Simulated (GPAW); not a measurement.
# GaN (P6_3mc) in GPAW: a series of runs

The runs below take GaN through relaxation of cell and atoms, single point, with r2SCAN+D4, PBE, rSCAN+D3(BJ), PBE+D4.

Program: GPAW 26.7.0. These are calculated values, not measurements. Logs are shortened: lines on timing, memory, paths and dates and some standing lists are left out, and cuts for length are marked. The log counts tension as positive stress, the text compression.

## (1) The crystal as given

It takes space group P6_3mc (No. 186, hexagonal). The conventional cell has a = 3.180 Å, b = 3.180 Å, c = 5.166 Å, α = 90.00°, β = 90.00°, γ = 120.00°. Ga (site symmetry 3m) is surrounded by 4 N at 1.94 to 1.95 Å. Around N (site symmetry 3m) lie 4 Ga at 1.94 to 1.95 Å.

## (2) Relaxation of cell and atoms, r2SCAN+D4, target pressure -2 GPa, at which the enthalpy is minimised

run.py

```python
from ase.calculators.mixing import SumCalculator
from ase.filters import FrechetCellFilter
from ase.io import write
from ase.optimize import BFGS
from ase.spacegroup import crystal
from ase.units import GPa
from dftd4.ase import DFTD4
from gpaw import GPAW, PW

# Ga 2b
# N 2b
atoms = crystal(['Ga', 'N'],
                basis=[[0.6666666667, 0.3333333333, 0.5],
                       [0.6666666667, 0.3333333333, 0.875]],
                spacegroup=186, setting=1,  # P6_3mc
                cellpar=[3.18, 3.18, 5.166, 90.0, 90.0, 120.0],
                primitive_cell=True)

calc = GPAW(mode=PW(800),
            xc='MGGA_X_R2SCAN+MGGA_C_R2SCAN',
            kpts={'size': (7, 7, 4), 'gamma': True},
            occupations={'name': 'fermi-dirac', 'width': 0.05},
            nbands=18,
            convergence={'density': 1e-05, 'energy': 1e-05},
            maxiter=150,
            txt='gpaw.txt')
atoms.calc = SumCalculator([calc, DFTD4(method='r2scan')])
opt = BFGS(FrechetCellFilter(atoms, scalar_pressure=-2 * GPa), trajectory='relax.traj', logfile='-')
done = opt.run(fmax=0.01, steps=40)
calc.write('gs.gpw')
write('result.traj', atoms)
print('Converged:', done)
print('Cell:', atoms.cell.cellpar().round(4))
print('Volume:', round(atoms.get_volume(), 4))
print(atoms.get_scaled_positions().round(5))
```

Potentials or basis: GPAW PAW data sets (gpaw-data 1.2.1), pw.

Started as:

```
$ OMP_NUM_THREADS=1 python run.py
```

gpaw.txt:

```text
__  _  _
 | _ |_)|_||  |
 |__||  | ||/\| - 26.7.0

Input parameters:
  mode=PW(ecut=800.0),
  convergence={'density': 1e-05, 'energy': 1e-05},
  kpts=MonkhorstPack(size=(7, 7, 4), gamma=True),
  maxiter=150,
  nbands=18,
  occupations=Occupations(name='fermi-dirac', width=0.05),
  xc=XC(name='MGGA_X_R2SCAN+MGGA_C_R2SCAN')

Diagonalizing LCAO Hamiltonian
Converting LCAO to pw mode

           N

           Ga
        N

        Ga

Atoms  # Å, Bohr magnetons
|   | symbol |         x |        y |        z |    initial magnetic moments |
|---|--------|-----------|----------|----------|-----------------------------|
| 0 |     Ga |  1.590000 | 0.917987 | 2.583000 | ( 0.0000,  0.0000,  0.0000) |
| 1 |     Ga | -0.000000 | 1.835974 | 0.000000 | ( 0.0000,  0.0000,  0.0000) |
| 2 |      N |  1.590000 | 0.917987 | 4.520250 | ( 0.0000,  0.0000,  0.0000) |
| 3 |      N | -0.000000 | 1.835974 | 1.937250 | ( 0.0000,  0.0000,  0.0000) |

Unit cell  # Å
| periodic |         x |        y |        z |  lengths |     angles |
|----------|-----------|----------|----------|----------|------------|
|      yes |  3.180000 | 0.000000 | 0.000000 | 3.180000 |  90.000000 |
|      yes | -1.590000 | 2.753961 | 0.000000 | 3.180000 |  90.000000 |
|      yes |  0.000000 | 0.000000 | 5.166000 | 5.166000 | 120.000000 |

Number of symmetries: 6
Symmetry operations  # r_c * U_cc + t_c -> r_c
|   | kind |            matrix            |
|---|------|------------------------------|
| 0 |  σ   |  1, 1, 0,  0,-1, 0,  0, 0, 1 |
| 1 |  E   |  1, 0, 0,  0, 1, 0,  0, 0, 1 |
| 2 |  C3  |  0, 1, 0, -1,-1, 0,  0, 0, 1 |
| 3 |  σ   |  0,-1, 0, -1, 0, 0,  0, 0, 1 |
| 4 |  σ   | -1, 0, 0,  1, 1, 0,  0, 0, 1 |
| 5 |  C3  | -1,-1, 0,  1, 0, 0,  0, 0, 1 |

BZ-sampling:
  Number of BZ points: 196
  Number of IBZ points: 28

  Monkhorst-Pack size: [7, 7, 4]
  Monkhorst-Pack shift: [0.0, 0.0, 0.125]

K-points  # in reciprocal-cell coordinates
|     |                                coordinates |     weight |
|-----|--------------------------------------------|------------|
|   0 | (  0.00000000,   0.00000000,   0.00000000) | 0.00510204 |
|   1 | (  0.00000000,   0.00000000,   0.25000000) | 0.01020408 |
|   2 | (  0.00000000,   0.00000000,   0.50000000) | 0.00510204 |
|   3 | (  0.14285714,   0.00000000,  -0.25000000) | 0.03061224 |
|   4 | (  0.14285714,   0.00000000,   0.00000000) | 0.03061224 |
|   5 | (  0.14285714,   0.00000000,   0.25000000) | 0.03061224 |
|   6 | (  0.14285714,   0.00000000,   0.50000000) | 0.03061224 |
|   7 | (  0.28571429,  -0.14285714,   0.00000000) | 0.03061224 |
|   8 | (  0.28571429,  -0.14285714,   0.25000000) | 0.06122449 |
|   9 | (  0.28571429,  -0.14285714,   0.50000000) | 0.03061224 |
| ... |                                            |            |
|  27 | (  0.42857143,   0.42857143,   0.50000000) | 0.03061224 |

Plane wave coefficients: 2352
Cutoff: 800.0 eV

Spin-components: 1 (collinear spins)
Bands:           18
Projectors:      20
Spin-degeneracy: 2
Datatype:        complex128
[... 376 lines left out ...]
Eigenvalues  # (at kpt = [0.000, 0.000, 0.000])
| band index |      eig [eV] | occ [0-2] |
|------------|---------------|-----------|
|          0 |       -10.550 |     2.000 |
|          1 |        -8.219 |     2.000 |
|          2 |        -0.967 |     2.000 |
|          3 |         5.111 |     2.000 |
|          4 |         5.111 |     2.000 |
|          5 |         6.144 |     2.000 |
[... 8 lines left out ...]
|         14 |        18.726 |     0.000 |
|         15 |        18.727 |     0.000 |
|        ... |               |           |
|         17 |        22.028 |     0.000 |

Gap: 2.516 eV
Transition (v -> c):
  (s=0, k=0, n=7, [0.00, 0.00, 0.00]) -> (s=0, k=0, n=8, [0.00, 0.00, 0.00])
No difference between direct/indirect transitions

Stress tensor  # eV/Ang^3
|         x |         y |         z |
|-----------|-----------|-----------|
| -0.034618 | -0.000000 | -0.000000 |
| -0.000000 | -0.034618 | -0.000000 |
| -0.000000 | -0.000000 | -0.040418 |

Forces  # eV/Ang
|        x |        y |        z |
|----------|----------|----------|
| -0.00000 |  0.00000 | -0.08819 |  # Ga   0
|  0.00000 | -0.00000 | -0.08834 |  # Ga   1
| -0.00000 |  0.00000 |  0.08166 |  # N    2
|  0.00000 |  0.00000 |  0.07927 |  # N    3

Diagonalizing LCAO Hamiltonian
Converting LCAO to pw mode

           N

        N  Ga

        Ga

Atoms  # Å, Bohr magnetons
|   | symbol |         x |        y |         z |    initial magnetic moments |
|---|--------|-----------|----------|-----------|-----------------------------|
| 0 |     Ga |  1.602992 | 0.925488 |  2.599490 | ( 0.0000,  0.0000,  0.0000) |
| 1 |     Ga | -0.000000 | 1.850976 | -0.008943 | ( 0.0000,  0.0000,  0.0000) |
| 2 |      N |  1.602992 | 0.925488 |  4.573179 | ( 0.0000,  0.0000,  0.0000) |
| 3 |      N | -0.000000 | 1.850976 |  1.964528 | ( 0.0000,  0.0000,  0.0000) |

Unit cell  # Å
| periodic |         x |         y |         z |  lengths |     angles |
|----------|-----------|-----------|-----------|----------|------------|
|      yes |  3.205984 | -0.000000 |  0.000000 | 3.205984 |  90.000000 |
|      yes | -1.602992 |  2.776463 | -0.000000 | 3.205984 |  90.000000 |
|      yes |  0.000000 | -0.000000 |  5.216859 | 5.216859 | 120.000000 |

Number of symmetries: 2
Symmetry operations  # r_c * U_cc + t_c -> r_c
|   | kind |            matrix            |
|---|------|------------------------------|
| 0 |  E   |  1, 0, 0,  0, 1, 0,  0, 0, 1 |
| 1 |  σ   |  0,-1, 0, -1, 0, 0,  0, 0, 1 |

BZ-sampling:
  Number of BZ points: 196
  Number of IBZ points: 60

  Monkhorst-Pack size: [7, 7, 4]
  Monkhorst-Pack shift: [0.0, 0.0, 0.125]

K-points  # in reciprocal-cell coordinates
|     |                                coordinates |     weight |
|-----|--------------------------------------------|------------|
|   0 | (  0.00000000,   0.00000000,   0.00000000) | 0.00510204 |
|   1 | (  0.00000000,   0.00000000,   0.25000000) | 0.01020408 |
|   2 | (  0.00000000,   0.00000000,   0.50000000) | 0.00510204 |
|   3 | (  0.14285714,  -0.14285714,  -0.25000000) | 0.01020408 |
|   4 | (  0.14285714,  -0.14285714,   0.00000000) | 0.01020408 |
|   5 | (  0.14285714,  -0.14285714,   0.25000000) | 0.01020408 |
|   6 | (  0.14285714,  -0.14285714,   0.50000000) | 0.01020408 |
|   7 | (  0.14285714,   0.00000000,  -0.25000000) | 0.02040816 |
|   8 | (  0.14285714,   0.00000000,   0.00000000) | 0.02040816 |
|   9 | (  0.14285714,   0.00000000,   0.25000000) | 0.02040816 |
| ... |                                            |            |
|  59 | (  0.42857143,   0.42857143,   0.50000000) | 0.01020408 |
[... 618 lines left out ...]
Fermi level: 6.863
Eigenvalues  # (at kpt = [0.000, 0.000, 0.000])
| band index |      eig [eV] | occ [0-2] |
|------------|---------------|-----------|
|          0 |       -10.640 |     2.000 |
|          1 |        -8.418 |     2.000 |
|          2 |        -1.087 |     2.000 |
|          3 |         4.832 |     2.000 |
|          4 |         4.832 |     2.000 |
|          5 |         5.849 |     2.000 |
[... 8 lines left out ...]
|         14 |        18.191 |     0.000 |
|         15 |        18.191 |     0.000 |
|        ... |               |           |
|         17 |        21.575 |     0.000 |

Gap: 2.325 eV
Transition (v -> c):
  (s=0, k=0, n=7, [0.00, 0.00, 0.00]) -> (s=0, k=0, n=8, [0.00, 0.00, 0.00])
No difference between direct/indirect transitions

Stress tensor  # eV/Ang^3
|        x |         y |         z |
|----------|-----------|-----------|
| 0.000582 |  0.000036 |  0.000000 |
| 0.000036 |  0.000623 | -0.000000 |
| 0.000000 | -0.000000 |  0.002396 |

Forces  # eV/Ang
|        x |        y |        z |
|----------|----------|----------|
| -0.00022 |  0.00013 |  0.02122 |  # Ga   0
|  0.00022 | -0.00013 |  0.02120 |  # Ga   1
|  0.00020 | -0.00012 | -0.02890 |  # N    2
| -0.00020 |  0.00012 | -0.02864 |  # N    3

Interpolating wave functions to new cell

           N

        N  Ga

        Ga

Atoms  # Å, Bohr magnetons
|   | symbol |         x |        y |         z |    initial magnetic moments |
|---|--------|-----------|----------|-----------|-----------------------------|
| 0 |     Ga |  1.606482 | 0.927507 |  2.606254 | ( 0.0000,  0.0000,  0.0000) |
| 1 |     Ga |  0.000004 | 1.855007 | -0.005893 | ( 0.0000,  0.0000,  0.0000) |
| 2 |      N |  1.606513 | 0.927489 |  4.576060 | ( 0.0000,  0.0000,  0.0000) |
| 3 |      N | -0.000028 | 1.855026 |  1.963706 | ( 0.0000,  0.0000,  0.0000) |

Unit cell  # Å
| periodic |         x |         y |         z |  lengths |     angles |
|----------|-----------|-----------|-----------|----------|------------|
|      yes |  3.213012 | -0.000024 |  0.000000 | 3.213012 |  90.000001 |
|      yes | -1.606526 |  2.782538 | -0.000000 | 3.213012 |  89.999999 |
|      yes |  0.000000 | -0.000000 |  5.224279 | 5.224279 | 120.000848 |

Number of symmetries: 2
Symmetry operations  # r_c * U_cc + t_c -> r_c
|   | kind |            matrix            |
|---|------|------------------------------|
| 0 |  E   |  1, 0, 0,  0, 1, 0,  0, 0, 1 |
| 1 |  σ   |  0,-1, 0, -1, 0, 0,  0, 0, 1 |

BZ-sampling:
  Number of BZ points: 196
  Number of IBZ points: 60
[... 162 lines left out ...]
Fermi level: 6.876
Eigenvalues  # (at kpt = [0.000, 0.000, 0.000])
| band index |      eig [eV] | occ [0-2] |
|------------|---------------|-----------|
|          0 |       -10.640 |     2.000 |
|          1 |        -8.415 |     2.000 |
|          2 |        -1.090 |     2.000 |
|          3 |         4.833 |     2.000 |
|          4 |         4.834 |     2.000 |
|          5 |         5.848 |     2.000 |
[... 8 lines left out ...]
|         14 |        18.195 |     0.000 |
|         15 |        18.196 |     0.000 |
|        ... |               |           |
|         17 |        21.574 |     0.000 |

Gap: 2.325 eV
Transition (v -> c):
  (s=0, k=0, n=7, [0.00, 0.00, 0.00]) -> (s=0, k=0, n=8, [0.00, 0.00, 0.00])
No difference between direct/indirect transitions

Stress tensor  # eV/Ang^3
|        x |         y |         z |
|----------|-----------|-----------|
| 0.000920 |  0.000031 |  0.000000 |
| 0.000031 |  0.000956 | -0.000000 |
| 0.000000 | -0.000000 |  0.001177 |

Forces  # eV/Ang
|        x |        y |        z |
|----------|----------|----------|
| -0.00024 |  0.00014 | -0.00044 |  # Ga   0
|  0.00024 | -0.00014 | -0.00047 |  # Ga   1
|  0.00015 | -0.00009 | -0.00737 |  # N    2
| -0.00015 |  0.00009 | -0.00732 |  # N    3

# Writing to gs.gpw (mode='')
```

It took 11 min on 1 thread of Intel Xeon Platinum 8488C (Sapphire Rapids), shared host; peak memory 0.6 GiB.

What came out:

| Quantity | Value |
| --- | --- |
| Free energy | -41.8674 eV |
| Relaxed volume | 11.68 Å³/atom |
| Relaxed cell | a = 3.213 Å, b = 3.213 Å, c = 5.224 Å, α = 90.00°, β = 90.00°, γ = 120.00° |
| Space group after relaxing (to 0.05 Å) | P6_3mc (No. 186) |
| Energy change on relaxing (the enthalpy is what falls) | -5.2 meV/atom |
| Ionic steps | 6 |
| Pressure after relaxing | -2.0 GPa |
| Largest force after relaxing | 0.007 eV/Å |
| Band gap on the k mesh | 2.32 eV, direct |
| Dispersion energy per atom | -0.143 eV |

Forces on the atoms (eV/Å):
```
Ga   0.000  0.000 -0.001
Ga   0.000  0.000 -0.001
N    0.000  0.000 -0.007
N    0.000  0.000 -0.006
```

The path:
```
step  energy change (eV)  largest force (eV/Å)  pressure (GPa)  volume (Å³)
   1              0.0000                0.1850            5.19        45.24
   2             -0.0095                0.0890            3.87        45.49
   3             -0.0214                0.1115           -0.80        46.44
   4             -0.0210                0.0856           -1.62        46.61
   5             -0.0207                0.0280           -2.08        46.71
   6             -0.0207                0.0065           -2.05        46.71
```

Final structure:
```cif
data_structure
_symmetry_space_group_name_H-M 'P 1'
_symmetry_Int_Tables_number 1
_cell_length_a 3.2130
_cell_length_b 3.2130
_cell_length_c 5.2243
_cell_angle_alpha 90.000
_cell_angle_beta 90.000
_cell_angle_gamma 120.001
_cell_volume 46.71
loop_
_atom_site_label
_atom_site_type_symbol
_atom_site_fract_x
_atom_site_fract_y
_atom_site_fract_z
_atom_site_occupancy
Ga1 Ga 0.66666 0.33334 0.49887 1
Ga2 Ga 0.33334 0.66666 0.99887 1
N1 N 0.66667 0.33333 0.87592 1
N2 N 0.33333 0.66667 0.37588 1
```

Caveat: the data sets keep Ga 3d, Li 1s and Be 1s frozen, and some such compounds lay over 1.5 % in volume off other programs; the real-space grid changes only in steps as the cell moves; the PAW data sets were made with another functional, which shifts forces and pressure a little.

## (3) Single point, PBE

run.py

```python
from ase.dft.bandgap import bandgap
from ase.io import read, write
from ase.units import GPa
from gpaw import GPAW, PW

atoms = read('GaN.xyz')

calc = GPAW(mode=PW(300),
            xc='PBE',
            kpts={'size': (7, 7, 4), 'gamma': True},
            occupations={'name': 'fermi-dirac', 'width': 0.05},
            nbands=18,
            convergence={'density': 1e-05, 'energy': 1e-05},
            maxiter=75,
            txt='gpaw.txt')
atoms.calc = calc
energy = atoms.get_potential_energy()
forces = atoms.get_forces()
stress = atoms.get_stress()
calc.write('gs.gpw')
write('result.traj', atoms)
print(f'Energy: {energy:.6f} eV')
print('Forces (eV/A):')
print(forces.round(4))
print('Stress (GPa):', (stress / GPa).round(3))
print('Fermi level:', round(calc.get_fermi_level(), 4), 'eV')
print(f'Gap: {bandgap(calc)[0]:.4f} eV, direct: {bandgap(calc, direct=True)[0]:.4f} eV')
```

GaN.xyz

```xyz
4
Lattice="3.1800000000 0.0000000000 0.0000000000 -1.5900000000 2.7539607840 0.0000000000 0.0000000000 0.0000000000 5.1660000000" Properties=species:S:1:pos:R:3 pbc="T T T"
Ga     1.5900000002      0.9179869279      2.5830000000
Ga    -0.0000000002      1.8359738561      0.0000000000
N      1.5900000002      0.9179869279      4.5202500000
N     -0.0000000002      1.8359738561      1.9372500000
```

Potentials or basis: GPAW PAW data sets (gpaw-data 1.2.1), pw.

Started as:

```
$ OMP_NUM_THREADS=1 python run.py
```

Run time: 6.2 s. Hardware: 1 thread of Intel Xeon Platinum 8488C (Sapphire Rapids), shared host; peak memory 0.13 GiB.

These settings aren't checked as converged: the numbers below hold their error.

What came out:

```yaml
Free_energy: -13.7012 eV
Pressure: -46.8 GPa
Largest_force: 0.238 eV/Å
Band_gap_on_the_k_mesh: 1.10 eV, direct
```

Caveat: the cutoff is short for stress and forces, so pressures can be off by a GPa or more; the data sets keep Ga 3d, Li 1s and Be 1s frozen, and some such compounds lay over 1.5 % in volume off other programs; the pressure on the cell as given is tens of GPa.

[end of part 1 of 2]
